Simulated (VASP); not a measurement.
The system is LaMg.

```
CELL_PARAMETERS angstrom
3.96500 0.00000 0.00000
0.00000 3.96500 0.00000
0.00000 0.00000 3.96500
ATOMIC_POSITIONS crystal
La 0.50000 0.50000 0.50000
Mg 0.00000 0.00000 0.00000
```

| Item | Value |
| --- | --- |
| Program | VASP 6.6.1 |
| Task | relaxation of cell and atoms |
| Functional | PBEsol |
| Potentials or basis | VASP PAW PBE potentials, release 64 (La, Mg) |
| Cutoff | 600 eV |
| k mesh | 10 × 10 × 10 |
| Occupations | gaussian, width 0.1 eV |
| Spin | no spin polarisation |

At the start: pressure -1.5 GPa; volume 31.17 Å³/atom.

**Question.** How do energy, volume and symmetry change on relaxing?

**Answer.** Over 3 steps the energy falls by 6.9 meV/atom and the volume is 29.80 Å³/atom (-4.4 %); space group Pm-3m (No. 221, to 0.05 Å).

The path:
| step | energy change (eV) | largest force (eV/Å) | pressure (GPa) | volume (Å³) |
| --- | --- | --- | --- | --- |
| 1 | 0.0000 | 0.0000 | -1.54 | 62.33 |
| 2 | -0.0137 | 0.0000 | -0.04 | 59.66 |
| 3 | -0.0137 | 0.0000 | 0.00 | 59.59 |

Final structure:
```xyz
2
Lattice="3.9060 0.0000 0.0000 0.0000 3.9060 0.0000 0.0000 0.0000 3.9060" Properties=species:S:1:pos:R:3 pbc="T T T"
La    1.9530    1.9530    1.9530
Mg    0.0000    0.0000    0.0000
```

Caveat: the PAW data sets were made with another functional, which shifts forces and pressure a little.

The PBEsol cell relaxation behind this (2 atoms in its input) needed 99 s of wall time on one MPI rank of Intel Xeon Platinum 8488C (Sapphire Rapids). Launch command: `mpirun -np 1 vasp_std > vasp.out`. The host was shared with other jobs, which can slow a run.
